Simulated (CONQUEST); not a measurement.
Runs of CONQUEST 1.3 on GaN. It takes space group F-43m (No. 216, cubic). Conventional cell: a = 4.507 Å, b = 4.507 Å, c = 4.507 Å, α = 90.00°, β = 90.00°, γ = 90.00°. Around Ga (site symmetry -43m) lie 4 N at 1.95 Å. N (site symmetry -43m) has 4 Ga at 1.95 Å as nearest neighbours. The cell is a database's computed one.

```csv
potentials or basis,cell,gap on the mesh (eV),pressure (GPa),largest force (eV/Å)
"PseudoDojo NC PBE, DZ, grid cutoff 150 Ha","atoms moved at random, drawn with an rms of 0.05 Å",1.72,10.0,0.59
"PseudoDojo NC PBE, SZP, grid cutoff 150 Ha","atoms moved at random, drawn with an rms of 0.05 Å",2.11,10.1,0.59
"PseudoDojo NC PBE, SZ, grid cutoff 150 Ha","atoms moved at random, drawn with an rms of 0.05 Å",1.75,15.8,0.65
"PseudoDojo NC PBE, SZ, grid cutoff 150 Ha",as given,(c),(b),-
"PseudoDojo NC PBE, SZP, grid cutoff 150 Ha",as given,2.20,9.9,-
"PseudoDojo NC PBE, DZP, grid cutoff 150 Ha",as given,1.84,(a),-
"PseudoDojo NC PBE, DZ, grid cutoff 150 Ha",as given,1.81,9.8,-
"PseudoDojo NC PBE, DZP, grid cutoff 150 Ha","atoms moved at random, drawn with an rms of 0.05 Å",1.76,8.8,0.55
```

Alike in all rows: task single point; level PBE; no spin polarisation; k mesh 8 × 8 × 6; smearing fermi-dirac 0.05 eV.

Problem. Estimate the missing entries.

Solution. (a) 8.7; (b) 15.6; (c) 1.86.

Caveats: the basis of atomic orbitals isn't converged, which shifts pressures, moduli and gaps; the atomic basis is small (some runs); the run breaks the cell's symmetry a little (some runs); the box holds several primitive cells, so bands are folded and the points are those of the box's own zone (some runs); so large a pressure means that the cell lies far from this level's equilibrium, or that cutoff or potentials fall short (some runs).

A k mesh can miss the band edges, and the runs leave out spin-orbit coupling on Ga.

Run times: 8 timed runs behind this (PBE single point) took 49 s to 4.5 min of wall time each (median 2.3 min), on one thread of Intel Xeon Platinum 8259CL (Skylake/Cascade Lake). Launch command: `OMP_NUM_THREADS=1 Conquest`. The hosts were shared with other jobs.
